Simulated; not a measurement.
CaClF (started from an entry of an open crystallographic database), relaxed with r2SCAN. It is tetragonal, P4/nmm (No. 129); a = 3.867 Å, c = 6.873 Å in the conventional setting, 17.13 Å³ an atom. Ca has 4 F at 2.35 Å and 5 Cl at 2.95–3.12 Å; Cl has 5 Ca at 2.95–3.12 Å and 4 F at 3.10 Å; F has 4 Ca at 2.35 Å and 4 Cl at 3.10 Å.

The axes x, y and z are those of this cell:
```
CELL_PARAMETERS angstrom
3.86712 0.00000 0.00000
0.00000 3.86712 0.00000
0.00000 0.00000 6.87269
ATOMIC_POSITIONS crystal
Ca 0.50000 0.00000 0.19321
Ca 0.00000 0.50000 0.80679
Cl 0.50000 0.00000 0.64656
Cl 0.00000 0.50000 0.35344
F 0.00000 0.00000 0.00000
F 0.50000 0.50000 0.00000
```

Unstrained: PBE gives an indirect gap of 5.669 eV, from Γ–M (0.23 of the way from Γ) to Γ; the least direct gap is 5.678 eV at Γ. Least and direct gap differ so little that the kind isn't settled. r2SCAN gives an indirect gap of 6.280 eV, from Γ–M (0.23 of the way from Γ) to Γ; the least direct gap is 6.291 eV at Γ. Least and direct gap differ so little that the kind isn't settled. The HSE06 gap is indirect, 7.293 eV (Γ–M (0.23 of the way from Γ) to Γ), below the direct gap of 7.296 eV at Γ. Least and direct gap differ so little that the kind isn't settled. Meshes: PBE 6×6×4, r2SCAN 6×6×4, HSE06 4×4×2. Strains are changes of length per length. After each strain the atoms were relaxed again with r2SCAN in this cell and within any symmetry left, so distortions that break it or need a larger cell weren't tested; points keep the names that they have in the unstrained zone. (Simulation; spin polarisation is off.)

**Question.** Apply isotropic +3.54 % on every length. How far does the gap move, against the unstrained cell?

**Answer.** PBE: the gap goes from 5.669 to 5.602 eV (-0.067 eV); the edges go from Γ–M (0.23) → Γ to Γ–M (0.12) → Γ. r2SCAN: the gap goes from 6.280 to 6.314 eV (+0.034 eV); the edges go from Γ–M (0.23) → Γ to Γ–M (0.12) → Γ. HSE06: the gap goes from 7.293 to 7.040 eV (-0.253 eV); the edges go from Γ–M (0.23) → Γ to Γ–M (0.12) → Γ. The r2SCAN energy rises by 30.2 meV an atom.

**Question.** Estimate what uniaxial -0.81 % along x, other directions held does to the gap.

**Answer.** PBE: the gap goes from 5.669 to 5.659 eV (-0.010 eV). r2SCAN: the gap goes from 6.280 to 6.269 eV (-0.011 eV). HSE06: the gap goes from 7.293 to 7.264 eV (-0.029 eV); least and direct gap lie within 0.04 eV, so its kind isn't settled. The r2SCAN energy rises by 0.4 meV an atom.

**Question.** Apply biaxial -5.62 % in x and y, z held. How far does the gap move, against the unstrained cell?

**Answer.** PBE: the gap goes from 5.669 to 5.471 eV (-0.198 eV). r2SCAN: the gap goes from 6.280 to 6.070 eV (-0.209 eV). HSE06: the gap goes from 7.293 to 7.053 eV (-0.240 eV); least and direct gap lie within 0.04 eV, so its kind isn't settled. The r2SCAN energy rises by 58.4 meV an atom.

Where an edge lies off the special points, it is a point of the mesh or the k point where a search put PBE's edge or least direct gap, reused for the other functionals, whose own edges may lie a little apart.

The meshes of the hybrids are coarse, so their gaps aren't converged to the digits shown.

Wall times with 6 atoms in the input: PBE single point (4 runs), 2 to 3.2 s each; r2SCAN single point (4 runs), 5.1 to 8.5 s each; HSE06 single point (4 runs), 30 to 38 s each. They ran on 4 threads of Arm Neoverse V1. Launch command: `dft run input.yaml --threads 4 --pin off --max-ram 4608MiB --backend cpu --events-out ev --progress --plain --runs-dir out`. The times give a sense of scale, and aren't a controlled comparison. The hosts were shared, and the program was a development build.
